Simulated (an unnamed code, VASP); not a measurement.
# One calculation of AlCo3, two programs

```xyz
4
Lattice="3.5510 0.0000 0.0000 0.0000 3.5510 0.0000 0.0000 0.0000 3.5510" Properties=species:S:1:pos:R:3 pbc="T T T"
Co    0.0000    1.7755    1.7755
Co    1.7755    0.0000    1.7755
Co    1.7755    1.7755    0.0000
Al    0.0000    0.0000    0.0000
```

The cell comes from a database or a generator and needn't be the stable form of this composition.

Alike in both runs: task single point; functional PBEsol; k mesh 8 × 8 × 8; occupations fermi-dirac, width 0.05 eV; collinear spin.

|  | VASP | unnamed code |
| --- | --- | --- |
| version | VASP 6.6.1 | unnamed code |
| potentials or method | VASP PAW PBE potentials, release 64 (Co, Al) | unnamed-code PAW |
| plane-wave cutoff (eV) | 520 | 420 |
| valence electrons in the cell | 30 | 54 |

The unnamed code gave:

```
gap on the k mesh at the Fermi level (eV)                     : none
pressure (GPa)                                                : -3.7
net moment per atom (μB)                                      : 0.96
size of the moment on the site where the two differ most (μB) : 1.33
```

What did VASP give for the same quantities?

gap on the k mesh at the Fermi level (eV): none; pressure (GPa): -4.0; net moment per atom (μB): 0.95; size of the moment on the site where the two differ most (μB): 1.30.

Site moments also hang on the region over which each program counts them. A gap of «none» marks a metal or a gap that the smearing closes. The two sets of potentials don't hold the same shells in valence.

Caveats: the PAW data sets were made with another functional, which shifts forces and pressure a little (VASP); the PAW data sets come from PBE, with cores solved anew for the run's functional, which leaves a small shift of forces and pressure (unnamed code).

Time and hardware:

- unnamed code: 6.2 s of wall time on 1 thread of an Intel Xeon at 2.3 GHz, started by `dft run input.yaml --threads 1 --pin off --max-ram 3584MiB --backend cpu --events-out ev --progress --plain --runs-dir out`.

Each time is that of a single run on a host shared with other jobs, which can slow it. A time includes anything else that the run computed. The unnamed code was a development build. These times show the scale of the cost.
